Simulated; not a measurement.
**TiRu: stiffness from strained cells**

Aim: the elastic tensor from the stress of slightly strained cells, and the moduli that follow. Runs: cell and atoms relaxed (PAW); reference run (PAW); cell relaxed at 20 GPa (PAW); at 20 GPa (PAW).

Computed with an electronic-structure code (DFT LDA, frozen-core PAW, scalar-relativistic unless said, unless a step's input says otherwise).

1 further run of the same task is left out (set aside as unsound or not needed). Runs told in other sessions of the task aren't counted.

## Step 1: Starting point

It takes space group Pm-3m (No. 221, cubic). The conventional cell has a = 3.067 Å, b = 3.067 Å, c = 3.067 Å, α = 90.00°, β = 90.00°, γ = 90.00°. Around Ti (site symmetry m-3m) lie 8 Ru at 2.66 Å. Ru (site symmetry m-3m) has 8 Ti at 2.66 Å in its first shell of neighbours.

As a file:

```xyz
2
Lattice="3.0670 0.0000 0.0000 0.0000 3.0670 0.0000 0.0000 0.0000 3.0670" Properties=species:S:1:pos:R:3 pbc="T T T"
Ti    1.5335    1.5335    1.5335
Ru    0.0000    0.0000    0.0000
```

Cartesian axes are those of the input's lattice vectors. The structure goes back to a database entry.

## Step 2: Cell and atoms relaxed, PAW

File input.yaml:

```yaml
crystal:
  lattice:
    - [3.067, 0.0, 0.0]
    - [0.0, 3.067, 0.0]
    - [0.0, 0.0, 3.067]
  atoms:
    - { symbol: Ti, position: [0.5, 0.5, 0.5] }
    - { symbol: Ru, position: [0.0, 0.0, 0.0] }
kpoints:
  mp_grid: { grid: [14, 14, 14] }
scf:
  occupations: { method: fermi_dirac, width: 0.08 }
hamiltonian:
  xc: lda
  pseudopotentials: { kind: paw }
relax:
  f_tol: 0.002
  max_steps: 80
  cell: {}
output:
  forces: true
  stress: true
```

Command:

```console
$ dft run input.yaml --threads 1 --pin off --max-ram 2560MiB --backend cpu --events-out ev --progress --plain --runs-dir out
```

What it wrote:

```text
Engine: dft
Pseudopotentials: kind: paw
Pseudopotential: Ti, paw, valence charge 12, recommended cutoff 420 eV (normal), Ti.paw
Pseudopotential: Ru, paw, valence charge 16, recommended cutoff 420 eV (normal), Ru.paw
Functional definition: SPW92
  exchange = slater_x
  correlation = pw_c
Crystal: 2 atoms, lattice volume = 28.850 Å³
Basis set: ecut = 420 eV, 587 PW (Γ)
Bands: 18, of which v1, the nominal top of the filled ones, is band 14 counted from 1 (13 counted from 0)
Symmetry: 48 space group operations
Space group: Pm-3m (ITA 221), of the structure as read, at distance tolerance 3.1e-5 Å
k-points: 120 of 2744
Non-local potential: Ti, projectors of the file, l = 0: 3, l = 1: 2, l = 2: 3, l = 3: 1
Non-local potential: Ru, projectors of the file, l = 0: 3, l = 1: 2, l = 2: 2, l = 3: 1
PAW form: soft (Blöchl's): semilocal exchange-correlation on the pseudo side does not see the compensation charge
PAW frozen core: Ti, regenerated for the run's functional, and the local potential with it (the file was generated under x = pbe(κ = 0.804, μ = 0.2195149727645171), c = pbe(β = 0.06672455060314922))
PAW frozen core: Ru, regenerated for the run's functional, and the local potential with it (the file was generated under x = pbe(κ = 0.804, μ = 0.2195149727645171), c = pbe(β = 0.06672455060314922))
PAW one-centre angular grid: Ti, 590 points (default); XC on 64 Gauss nodes
PAW one-centre angular grid: Ru, 590 points (default); XC on 64 Gauss nodes
Initial density: superposition of atomic densities (neutral atoms: chi_scale 0, normalization atom), corrected by the library's trained network
Initial wavefunctions: pseudopotential atomic-orbital guess
Functional: x = slater, c = lda
SCF iter   1: F=—  HF=-8210.101563 eV  |F-HF|=—  |Δ(HF+E_count)|=         —  Δρ=1.18e-2  dr2=6.16e-2  ethr=1.77e-3  ⟨swp⟩=4.8  Hψ=8788  notcnv=0
preconditioner: auto → none  [metal: Δε(μ)=0.040 eV  Ē_g=4.384 eV  σ=0.080 eV  W_gap=0.12  n_scr=6 (ndim 8)  ℏωp=23.9 eV  f_vac=0.000  D(μ)=0.52/eV (n_scr^D=0)  sad-step TF]
SCF iter   2: F=—  HF=-8210.098545 eV  |F-HF|=—  |Δ(HF+E_count)|=   3.02e-3  Δρ=8.20e-3  dr2=3.40e-2  ethr=2.20e-4  ⟨swp⟩=1.9  Hψ=3368  notcnv=0
SCF iter   3: F=—  HF=-8210.095479 eV  |F-HF|=—  |Δ(HF+E_count)|=   3.07e-3  Δρ=1.95e-3  dr2=1.40e-3  ethr=1.21e-4  ⟨swp⟩=1.6  Hψ=2247  notcnv=0
SCF iter   4: F=—  HF=-8210.095211 eV  |F-HF|=—  |Δ(HF+E_count)|=   2.68e-4  Δρ=3.68e-4  dr2=1.55e-5  ethr=4.99e-6  ⟨swp⟩=2.0  Hψ=3533  notcnv=0
SCF iter   5: F=—  HF=-8210.095220 eV  |F-HF|=—  |Δ(HF+E_count)|=   8.83e-6  Δρ=3.36e-5  dr2=2.07e-7  ethr=5.55e-8  ⟨swp⟩=2.0  Hψ=3691  notcnv=0
SCF iter   6: F=-8210.095220 eV  HF=-8210.095220 eV  |F-HF|=6.20e-10  |Δ(HF+E_count)|=   2.22e-8  Δρ=2.57e-6  dr2=1.13e-9  ethr=3.57e-10  ⟨swp⟩=4.0  Hψ=7520  notcnv=0
SCF 1 converged in 6 iterations: F = -8210.095220 eV  dr2 = 1.13e-9
relax step   1: F+E_penalty+E_count = -8210.09522003 eV  Δ(F+E_penalty+E_count) = +0.000e0 eV  max|allowed force component| = 7.428e-30 eV/Å  Δτ_max = 0.0000 Å  P = -10.190 GPa  Ω = 28.850 Å³  (6 SCF iters, dr2 threshold 1.00e-7 eV, accepted)
Crystal: 2 atoms, lattice volume = 26.506 Å³
Basis set: ecut = 420 eV, 485 PW (Γ)
Initial density: handed on by an earlier stage of this run
Initial wavefunctions: those handed on with the density
iter 1 solved again at ethr=1.09e-3 eV; its pass at ethr=3.10e-3 eV (dr2=3.05e-1 eV) is discarded
SCF iter   1: F=—  HF=-8210.134499 eV  |F-HF|=—  |Δ(HF+E_count)|=         —  Δρ=2.62e-2  dr2=3.05e-1  ethr=1.09e-3  ⟨swp⟩=1.0  Hψ=12124  notcnv=0
preconditioner: auto → none  [metal: Δε(μ)=0.020 eV  Ē_g=4.768 eV  σ=0.080 eV  W_gap=0.06  n_scr=6 (ndim 8)  ℏωp=25.0 eV  f_vac=0.000  D(μ)=0.61/eV (n_scr^D=0)]
SCF iter   2: F=—  HF=-8210.107351 eV  |F-HF|=—  |Δ(HF+E_count)|=   2.71e-2  Δρ=9.49e-3  dr2=3.77e-2  ethr=1.09e-3  ⟨swp⟩=2.0  Hψ=2635  notcnv=0
SCF iter   3: F=—  HF=-8210.103388 eV  |F-HF|=—  |Δ(HF+E_count)|=   3.96e-3  Δρ=2.14e-3  dr2=1.95e-3  ethr=1.35e-4  ⟨swp⟩=2.1  Hψ=2967  notcnv=0
SCF iter   4: F=—  HF=-8210.103167 eV  |F-HF|=—  |Δ(HF+E_count)|=   2.21e-4  Δρ=3.04e-4  dr2=1.17e-5  ethr=6.98e-6  ⟨swp⟩=2.0  Hψ=3609  notcnv=0
SCF iter   5: F=—  HF=-8210.103165 eV  |F-HF|=—  |Δ(HF+E_count)|=   1.84e-6  Δρ=3.11e-5  dr2=2.43e-7  ethr=4.19e-8  ⟨swp⟩=2.3  Hψ=3079  notcnv=0
SCF iter   6: F=-8210.103165 eV  HF=-8210.103165 eV  |F-HF|=4.55e-10  |Δ(HF+E_count)|=   4.80e-8  Δρ=3.61e-6  dr2=1.49e-9  ethr=7.14e-10  ⟨swp⟩=4.0  Hψ=7182  notcnv=0
SCF 2 converged in 6 iterations: F = -8210.103165 eV  dr2 = 1.49e-9
relax step   2: F+E_penalty+E_count = -8210.10316484 eV  Δ(F+E_penalty+E_count) = -7.945e-3 eV  max|allowed force component| = 3.813e-30 eV/Å  Δτ_max = 0.0000 Å  P = +10.731 GPa  Ω = 26.506 Å³  energy of the carried Pulay correction = +6.457e-4 eV  (6 SCF iters, dr2 threshold 2.00e-7 eV, accepted)
Crystal: 2 atoms, lattice volume = 27.658 Å³
Basis set: ecut = 420 eV, 515 PW (Γ)
iter 1 solved again at ethr=2.96e-4 eV; its pass at ethr=3.10e-3 eV (dr2=8.30e-2 eV) is discarded
SCF iter   1: F=—  HF=-8210.146320 eV  |F-HF|=—  |Δ(HF+E_count)|=         —  Δρ=1.36e-2  dr2=8.79e-2  ethr=2.96e-4  ⟨swp⟩=1.0  Hψ=12074  notcnv=0
preconditioner: auto → none  [metal: Δε(μ)=0.045 eV  Ē_g=4.674 eV  σ=0.080 eV  W_gap=0.14  n_scr=6 (ndim 8)  ℏωp=24.5 eV  f_vac=0.000  D(μ)=0.49/eV (n_scr^D=0)]
SCF iter   2: F=—  HF=-8210.138473 eV  |F-HF|=—  |Δ(HF+E_count)|=   7.85e-3  Δρ=4.68e-3  dr2=9.83e-3  ethr=2.96e-4  ⟨swp⟩=1.8  Hψ=2316  notcnv=0
SCF iter   3: F=—  HF=-8210.137449 eV  |F-HF|=—  |Δ(HF+E_count)|=   1.02e-3  Δρ=9.94e-4  dr2=4.25e-4  ethr=3.51e-5  ⟨swp⟩=2.0  Hψ=2411  notcnv=0
SCF iter   4: F=—  HF=-8210.137398 eV  |F-HF|=—  |Δ(HF+E_count)|=   5.14e-5  Δρ=1.62e-4  dr2=2.62e-6  ethr=1.52e-6  ⟨swp⟩=2.0  Hψ=3653  notcnv=0
SCF iter   5: F=—  HF=-8210.137400 eV  |F-HF|=—  |Δ(HF+E_count)|=   1.91e-6  Δρ=1.98e-5  dr2=1.15e-7  ethr=9.37e-9  ⟨swp⟩=2.2  Hψ=3735  notcnv=0
SCF iter   6: F=-8210.137400 eV  HF=-8210.137400 eV  |F-HF|=5.90e-9  |Δ(HF+E_count)|=   3.40e-9  Δρ=3.87e-6  dr2=6.28e-9  ethr=4.09e-10  ⟨swp⟩=3.0  Hψ=7369  notcnv=0
SCF 3 converged in 6 iterations: F = -8210.137400 eV  dr2 = 6.28e-9
relax step   3: F+E_penalty+E_count = -8210.13739960 eV  Δ(F+E_penalty+E_count) = -3.423e-2 eV  max|allowed force component| = 2.827e-30 eV/Å  Δτ_max = 0.0000 Å  P = -0.711 GPa  Ω = 27.658 Å³  energy of the carried Pulay correction = +3.215e-4 eV  (6 SCF iters, dr2 threshold 2.00e-7 eV, accepted)
Crystal: 2 atoms, lattice volume = 27.580 Å³
iter 1 solved again at ethr=1.42e-6 eV; its pass at ethr=3.10e-3 eV (dr2=3.98e-4 eV) is discarded
SCF iter   1: F=—  HF=-8210.137637 eV  |F-HF|=—  |Δ(HF+E_count)|=         —  Δρ=9.10e-4  dr2=3.89e-4  ethr=1.42e-6  ⟨swp⟩=2.0  Hψ=10062  notcnv=0
preconditioner: auto → none  [metal: Δε(μ)=0.079 eV  Ē_g=4.636 eV  σ=0.080 eV  W_gap=0.23  n_scr=6 (ndim 8)  ℏωp=24.5 eV  f_vac=0.000  D(μ)=0.53/eV (n_scr^D=0)]
SCF iter   2: F=—  HF=-8210.137606 eV  |F-HF|=—  |Δ(HF+E_count)|=   3.13e-5  Δρ=3.17e-4  dr2=4.50e-5  ethr=1.39e-6  ⟨swp⟩=1.4  Hψ=2205  notcnv=0
SCF iter   3: F=—  HF=-8210.137598 eV  |F-HF|=—  |Δ(HF+E_count)|=   7.78e-6  Δρ=6.95e-5  dr2=2.14e-6  ethr=1.61e-7  ⟨swp⟩=2.0  Hψ=2357  notcnv=0
iter 4 did not close the SCF: its close was put off for the readings that it lacked (scf_convergence_deferred on its scf_iter line)
SCF iter   4: F=-8210.137598 eV  HF=-8210.137598 eV  |F-HF|=3.27e-11  |Δ(HF+E_count)|=   2.19e-7  Δρ=1.08e-5  dr2=1.29e-8  ethr=7.63e-9  ⟨swp⟩=2.3  Hψ=2674  notcnv=0
iter 5 did not close the SCF: its close was put off for the readings that it lacked (scf_convergence_deferred on its scf_iter line)
SCF iter   5: F=-8210.137598 eV  HF=-8210.137598 eV  |F-HF|=1.66e-10  |Δ(HF+E_count)|=  7.00e-10  Δρ=1.25e-6  dr2=2.31e-10  ethr=4.59e-11  ⟨swp⟩=2.0  Hψ=3702  notcnv=0
SCF iter   6: F=-8210.137598 eV  HF=-8210.137598 eV  |F-HF|=2.91e-11  |Δ(HF+E_count)|=  3.64e-11  Δρ=3.00e-7  dr2=2.87e-11  ethr=1.00e-12  ⟨swp⟩=1.0  Hψ=6484  notcnv=0
SCF 4 converged in 6 iterations: F = -8210.137598 eV  dr2 = 2.87e-11
relax step   4: F+E_penalty+E_count = -8210.13759788 eV  Δ(F+E_penalty+E_count) = -1.983e-4 eV  max|allowed force component| = 4.996e-30 eV/Å  Δτ_max = 0.0000 Å  P = -0.007 GPa  Ω = 27.580 Å³  energy of the carried Pulay correction = +3.431e-4 eV  (6 SCF iters, dr2 threshold 2.00e-7 eV, accepted)
Initial wavefunctions: pseudopotential atomic-orbital guess (no wavefunctions were taken with the density)
iter 1 solved again at ethr=4.49e-9 eV; its pass at ethr=3.10e-3 eV (dr2=1.26e-6 eV) is discarded
SCF iter   1: F=—  HF=-8210.137311 eV  |F-HF|=—  |Δ(HF+E_count)|=         —  Δρ=4.53e-5  dr2=6.27e-8  ethr=4.49e-9  ⟨swp⟩=3.1  Hψ=15600  notcnv=0
preconditioner: auto → none  [metal: Δε(μ)=0.079 eV  Ē_g=4.639 eV  σ=0.080 eV  W_gap=0.23  n_scr=6 (ndim 8)  ℏωp=24.5 eV  f_vac=0.000  D(μ)=0.52/eV (n_scr^D=0)]
SCF iter   2: F=—  HF=-8210.137311 eV  |F-HF|=—  |Δ(HF+E_count)|=   6.29e-8  Δρ=2.29e-5  dr2=2.30e-8  ethr=2.24e-10  ⟨swp⟩=2.0  Hψ=3683  notcnv=0
SCF iter   3: F=—  HF=-8210.137311 eV  |F-HF|=—  |Δ(HF+E_count)|=   2.77e-8  Δρ=1.64e-6  dr2=5.49e-10  ethr=8.20e-11  ⟨swp⟩=2.9  Hψ=3931  notcnv=0
SCF iter   4: F=—  HF=-8210.137311 eV  |F-HF|=—  |Δ(HF+E_count)|=  1.64e-10  Δρ=7.36e-7  dr2=1.49e-10  ethr=1.96e-12  ⟨swp⟩=2.0  Hψ=3807  notcnv=0
iter 5 did not close the SCF: its close was put off for the readings that it lacked (scf_convergence_deferred on its scf_iter line)
SCF iter   5: F=-8210.137311 eV  HF=-8210.137311 eV  |F-HF|=1.82e-12  |Δ(HF+E_count)|=  3.64e-11  Δρ=1.08e-7  dr2=1.39e-12  ethr=1.00e-12  ⟨swp⟩=2.0  Hψ=2845  notcnv=0
SCF iter   6: F=-8210.137311 eV  HF=-8210.137311 eV  |F-HF|=0.00e0  |Δ(HF+E_count)|=  3.64e-12  Δρ=7.38e-9  dr2=4.14e-15  ethr=1.00e-12  ⟨swp⟩=3.0  Hψ=8124  notcnv=0
SCF 5 converged in 6 iterations: F = -8210.137311 eV  dr2 = 4.14e-15
relax step   5: F+E_penalty+E_count = -8210.13731093 eV  Δ(F+E_penalty+E_count) = +2.869e-4 eV  max|allowed force component| = 2.104e-30 eV/Å  Δτ_max = 0.0000 Å  P = -0.017 GPa  Ω = 27.580 Å³  stress off target by 1.71e-2 GPa  SCF on the basis re-selected at this cell (its energy is not comparable with the rows above)  (6 SCF iters)
basis re-selected at this cell: Δ(F+E_penalty+E_count) = +2.869e-4 eV, ΔP = -0.010 GPa vs the last step (what re-selecting the basis moved, of the pressure what is left beyond the Pulay correction that the steps carried, after the strain that the cell walked since its last selection, with what the two solves' SCF thresholds leave and, on support functions, any second-order correction that the steps lacked; it is no measure of the basis error at this ecutwfc). This SCF's stress stands 1.71e-2 GPa from its target on what of the cell is left free (relax.cell.stress_tol is 5.00e-2 GPa) and its largest allowed force component is 2.10e-30 eV/Å (relax.f_tol is 2.00e-3 eV/Å): within both
SCF converged after 6 iterations
Free energy (F): -8210.137311 eV
Harris-Foulkes:  -8210.137311 eV  (|F-HF|=0.00e0)
Internal energy: -8210.126047 eV  (E = F + TS)
E sigma→0 (E₀):  -8210.131679 eV
Entropy (-TS):   -0.011264 eV (-5.632 meV/atom)
Fermi energy:    20.032732 eV
--- Per-component energies (eV) ---
  E_band       = -187.394405
  E_kinetic    = 792.073977
  E_local      = -2011.574311  (includes V_loc(G=0)·N_el)
  E_nonlocal   = 359.231979
  E_hartree    = 716.533990
  E_xc         = -288.590064
  E_vxc        = -363.675125  (∫ρ·V_xc dr)
  E_paw        = -4340.347157  (= ΣΔE_a)
  E_vpaw       = -396.518809  (= ΣTr[D̂ρ^β])
  E_aug_tail   = -0.000097  (compensation charges beyond the density's cutoff)
  E_ewald      = -3438.351999
  E_core_change = 0.897635  (= ΣΔE_core)
  E_smearing   = -0.011264  (= −TS)
  E_closure    = 0.000000  (closes the sum)
  Σ components = -8210.137311   (vs F -8210.137311, Δ=0.00e0)
--- Forces (eV/Å), atoms counted from 1 ---
  atom   1  Ti     0.00000000    -0.00000000    -0.00000000
  atom   2  Ru     0.00000000    -0.00000000     0.00000000
  max |Σ_I F_I| component: 4.21e-30 eV/Å
--- Stress (GPa, compression-positive) ---
       -0.017077      -0.000000      -0.000000
       -0.000000      -0.017077      -0.000000
       -0.000000      -0.000000      -0.017077
  P = ⅓ Tr σ = -0.0171 GPa (-0.171 kbar)
--- Relaxed structure (4 steps of the walk, 4 accepted, 1 SCFs on fresh bases) ---
  F+E_penalty+E_count = -8210.13731093 eV   max|allowed force component| = 2.104e-30 eV/Å   (the final SCF, on the basis selected at the relaxed cell)
  cell:  # Å, volume = 27.5797 Å³
    - [3.021317640322021, -1.0271626370065257e-33, 1.2277803395468629e-33]
    - [-1.0271626370065257e-33, 3.021317640322021, 1.2839532962581572e-34]
    - [1.3561756691726786e-33, 1.2839532962581572e-34, 3.021317640322021]
  atoms:
    - { symbol: Ti, position: [0.5, 0.5, 0.5] }
    - { symbol: Ru, position: [-1.9623511823304124e-36, 3.2705853038765836e-37, -1.3082341215545004e-36] }
```

It took 14 s on 1 thread of Arm Neoverse V2, shared host; peak memory 0.35 GiB.

Relaxation path:

| step | energy from step 1 (eV/cell) | largest force component (eV/Å) | pressure (GPa) | volume (Å³) |
| --- | --- | --- | --- | --- |
| 1 | 0.0000 | 0.0000 | -10.19 | 28.85 |
| 2 | -0.0079 | 0.0000 | 10.73 | 26.51 |
| 3 | -0.0422 | 0.0000 | -0.71 | 27.66 |
| 4 | -0.0424 | 0.0000 | -0.01 | 27.58 |
| 5 | -0.0421 | 0.0000 | -0.02 | 27.58 |

Step 1 is the start. Step 5 repeats the geometry before on a plane-wave basis chosen anew for that cell, so the energy can jump there without any move; the table keeps such jumps.

| input's cell | before | after | change |
| --- | --- | --- | --- |
| a (Å) | 3.067 | 3.021 | -1.5 % |
| b (Å) | 3.067 | 3.021 | -1.5 % |
| c (Å) | 3.067 | 3.021 | -1.5 % |
| volume (Å³/atom) | 14.42 | 13.79 | -4.4 % |

[end of part 1 of 4]
